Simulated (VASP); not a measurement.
The system is TiRu.

```
CELL_PARAMETERS angstrom
3.08133 0.00000 0.00000
0.00000 3.08133 0.00000
0.00000 0.00000 3.08133
ATOMIC_POSITIONS crystal
Ti 0.50000 0.50000 0.50000
Ru 0.00000 0.00000 0.00000
```

| Quantity | Value |
| --- | --- |
| Program | VASP 6.6.1 |
| Task | relaxation of cell and atoms |
| Functional | PBEsol |
| Potentials or basis | VASP PAW PBE potentials, release 64 (Ti_sv, Ru_pv) |
| Cutoff | 600 eV |
| k mesh | 14 × 14 × 14 |
| Occupations | gaussian, width 0.1 eV |
| Spin | no spin polarisation |

At the start: pressure -7.7 GPa; volume 14.63 Å³/atom.

Where does the relaxation end?

Over 4 steps the energy falls by 12.6 meV/atom and the volume is 14.12 Å³/atom (-3.5 %); space group Pm-3m (No. 221, to 0.05 Å).

The path:
| step | energy change (eV) | largest force (eV/Å) | pressure (GPa) | volume (Å³) |
| --- | --- | --- | --- | --- |
| 1 | 0.0000 | 0.0000 | -7.69 | 29.26 |
| 2 | 0.0762 | 0.0000 | 18.58 | 26.38 |
| 3 | -0.0251 | 0.0000 | -0.18 | 28.26 |
| 4 | -0.0252 | 0.0000 | -0.02 | 28.24 |

Final structure:
```
Ti Ru
1.0
     3.04536    0.00000    0.00000
     0.00000    3.04536    0.00000
     0.00000    0.00000    3.04536
Ti Ru
1 1
Direct
  0.50000 0.50000 0.50000
  0.00000 0.00000 0.00000
```

Caveat: the PAW data sets were made with another functional, which shifts forces and pressure a little.

Cost: the PBEsol cell relaxation behind this (2 atoms in its input) needed 97 s (wall time) on one MPI rank of Intel Xeon 6975P-C (Granite Rapids). Launch command: `mpirun -np 1 vasp_std > vasp.out`. The host was shared, so the time is rough.
